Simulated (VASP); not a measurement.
The system is NiPt.

```
Ni Pt
1.0
     2.70994    0.00000    0.00000
     0.00000    2.70994    0.00000
     0.00000    0.00000    3.57832
Ni Pt
1 1
Direct
  0.50000 0.50000 0.50000
  0.00000 0.00000 0.00000
```

The cell comes from a database or a generator and needn't be the stable form of this composition.

* Program: VASP 6.6.1
* Task: relaxation of cell and atoms
* Functional: PBE
* Potentials or basis: VASP PAW PBE potentials, release 64 (Ni, Pt)
* Cutoff: 600 eV
* k mesh: 16 × 16 × 12
* Occupations: gaussian, width 0.1 eV
* Spin: collinear spin, typed start
* Starting moments: [0.59, 0.27] μB

At the start: pressure 4.3 GPa; volume 13.14 Å³/atom.

Q: Where does the relaxation end?

A: Over 5 steps the energy falls by 3.7 meV/atom and the volume is 13.40 Å³/atom (+2.0 %); space group P4/mmm (No. 123, to 0.05 Å); moment 1.06 μB per cell.

The path:
```tsv
step	energy change (eV)	largest force (eV/Å)	pressure (GPa)	volume (Å³)
1	0.0000	0.0000	4.33	26.28
2	0.0108	0.0000	-6.39	27.65
3	-0.0068	0.0000	-0.06	26.79
4	-0.0072	0.0000	-0.05	26.79
5	-0.0074	0.0000	-0.02	26.79
```

Final structure:
```xyz
2
Lattice="2.7178 0.0000 0.0000 0.0000 2.7178 0.0000 0.0000 0.0000 3.6277" Properties=species:S:1:pos:R:3 pbc="T T T"
Ni    1.3589    1.3589    1.8138
Pt    0.0000    0.0000    0.0000
```

Time and hardware: the PBE cell relaxation behind this (2 atoms in its input) needed 9 min on one MPI rank of AMD EPYC 9R45 (Zen 5). Launch command: `mpirun -np 1 vasp_std > vasp.out`. The host was shared, so the time is rough.
